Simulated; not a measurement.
SrC2 under changes of volume

One of the cells (19.089 Å³/atom); the others are scaled copies at fixed shape and fractional positions:

```
Sr C
1.0
    -2.05715    2.05715    3.38300
     2.05715   -2.05715    3.38300
     2.05715    2.05715   -3.38300
Sr C
1 2
Direct
  0.00000 0.00000 0.00000
  0.58800 0.58800 0.00000
  0.41200 0.41200 0.00000
```

```yaml
Program: an electronic-structure code
Functional: PBEsol
Potentials_or_basis: all-electron LAPW, scalar-relativistic
Cutoff: 754 eV (chosen from the basis error)
Basis_error_allowed: 0.001 eV/atom
k_mesh: 9 × 9 × 9
Occupations: fermi-dirac, width 0.05 eV
Spin: no spin polarisation
```

```tsv
volume (Å³/atom)	energy over the lowest point (meV/atom)	pressure (GPa)	gap on the mesh (eV)	largest force (eV/Å)
17.943	75.01	11.4	1.75	9.296
18.325	50.70	9.1	1.79	8.343
18.707	31.70	6.9	1.82	7.443
19.089	17.55	5.0	1.85	6.593
19.470	?	?	?	?
19.852	2.07	1.6	1.91	5.031
20.234	0.00	0.1	1.93	4.313
```

Q: What does the run at 19.470 Å³/atom give?

A: Energy over the lowest point 7.80 meV/atom; pressure 3.2 GPa; gap on the mesh 1.88 eV; largest force 5.791 eV/Å.

Worked out: A Birch-Murnaghan fit of order 3 (a polynomial in V^(-2/3)) to the other rows has its minimum at 20.27 Å³/atom, just outside them, with B0 = V·E''(V) = 74 GPa and B' = 3.8 at fixed shape and positions, which overstates the stiffness. It gives 7.81 meV/atom at 19.470 Å³/atom, against the run's 7.80, and -dE/dV = 3.2 GPa, against 3.2. A straight line through the other rows of the gap, of slope 1.5 eV per unit of ln V, gives 1.88 eV, against the run's 1.88.

Energies are extrapolated to zero smearing.

Caveats: an odd mesh through Γ misses points on the zone boundary, where band edges often lie; forces of over 1 eV/Å show positions far from the minimum, so gaps and moduli don't describe the material at rest. Spin-orbit coupling on Sr is left out.

Run times: 7 timed runs behind this (PBEsol single point; inputs of 3 atoms) took 54 to 62 s of wall time each (median 56 s), on 2 threads of Intel Xeon Platinum 8175M (Skylake/Cascade Lake). Launch command: `dft run input.yaml --threads 2 --pin off --max-ram 8192MiB --backend cpu --events-out ev --progress --plain --runs-dir out`. The hosts were shared with other jobs. The program was a development build.
